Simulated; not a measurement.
Input and command of a plane-wave DFT calculation:

```yaml
crystal:
  lattice:
    - [4.6200717466, -1.6874798373, 0.0222982054]
    - [4.6379315418, 1.7368882586, 0.0409443881]
    - [-3.7458297744, 0.0171664245, 6.7260955045]
  atoms:
    - { symbol: Nb, position: [0.8286710982, 0.830824912, 0.3006647909] }
    - { symbol: Nb, position: [0.1541234257, 0.114594067, 0.6710628149] }
    - { symbol: As, position: [0.0779431651, 0.2220673252, 0.0351687494] }
    - { symbol: As, position: [0.820566179, 0.8954787499, 0.963856015] }
    - { symbol: As, position: [0.5832481968, 0.5709144909, 0.3676869878] }
    - { symbol: As, position: [0.4253530073, 0.3818226762, 0.6375071968] }
basis:
  ecutwfc: 500
kpoints:
  mp_grid: { grid: [2, 2, 1] }
hamiltonian:
  xc: r2scan
scf:
  occupations: { method: gaussian, width: 0.1 }
output:
  forces: true
  stress: true
  eigenvalues: true
```

```bash
dft run input.yaml --threads 1 --pin off --max-ram 2560MiB --backend cpu --events-out ev --progress --plain --runs-dir out
```

Processor: Intel(R) Xeon(R) Platinum 8375C CPU @ 2.90GHz (Ice Lake), 1 thread, on a host shared with other jobs.

Estimate time, memory and problem size.

About 11 s on 1 thread of Intel(R) Xeon(R) Platinum 8375C CPU @ 2.90GHz (Ice Lake), on a shared host, peak memory 0.76 GiB. It solves 52 bands at 4 k points (the mesh reduced by symmetry) with about 2719 plane waves, in 9 SCF iterations.
